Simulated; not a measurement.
# MnAu: the cost of one run

Computed with an electronic-structure code (DFT, PBE, PAW with the program's default frozen-core files, scalar-relativistic, unless a step's input says otherwise).

**1. The structure to begin with**

It takes space group Pm-3m (No. 221, cubic). The conventional cell has a = 3.208 Å, b = 3.208 Å, c = 3.208 Å, α = 90.00°, β = 90.00°, γ = 90.00°. Mn (site symmetry m-3m) is surrounded by 8 Au at 2.78 Å. Au (site symmetry m-3m) has 8 Mn at 2.78 Å as nearest neighbours.

Coordinates:

```
CELL_PARAMETERS angstrom
3.20776 0.00000 0.00000
0.00000 3.20776 0.00000
0.00000 0.00000 6.41552
ATOMIC_POSITIONS crystal
Mn 0.50000 0.50000 0.25000
Mn 0.50000 0.50000 0.75000
Au 0.00000 0.00000 0.00000
Au 0.00000 0.00000 0.50000
```

In patterns such as +-, the signs follow the magnetic atoms in the order of the input.

Atoms are numbered in the order of the input: Mn1, Mn2, Au3, Au4.

**2. Parallel moments, PAW**

input.yaml reads:

```yaml
crystal:
  lattice:
    - [3.20775807, 0.0, 0.0]
    - [0.0, 3.20775807, 0.0]
    - [0.0, 0.0, 6.41551614]
  atoms:
    - { symbol: Mn, position: [0.5, 0.5, 0.25], spin: 4.0 }
    - { symbol: Mn, position: [0.5, 0.5, 0.75], spin: 4.0 }
    - { symbol: Au, position: [0.0, 0.0, 0.0] }
    - { symbol: Au, position: [0.0, 0.0, 0.5] }
magnetization:
  spin_polarized: true
kpoints:
  mp_grid: { grid: [8, 8, 4] }
scf:
  occupations: { method: fermi_dirac, width: 0.03 }
  lower_state_search: "off"
hamiltonian:
  xc: pbe
  pseudopotentials: { kind: paw }
output:
  forces: true
  stress: true
  eigenvalues: true
```

The run is started by

```sh
$ dft run input.yaml --threads 2 --pin off --max-ram 6144MiB --backend cpu --events-out ev --progress --plain --runs-dir out
```

What time and memory should one allow on 2 threads of Intel Xeon Platinum 8488C (Sapphire Rapids), shared host?

About 7.5 s, with a peak of 0.52 GiB.
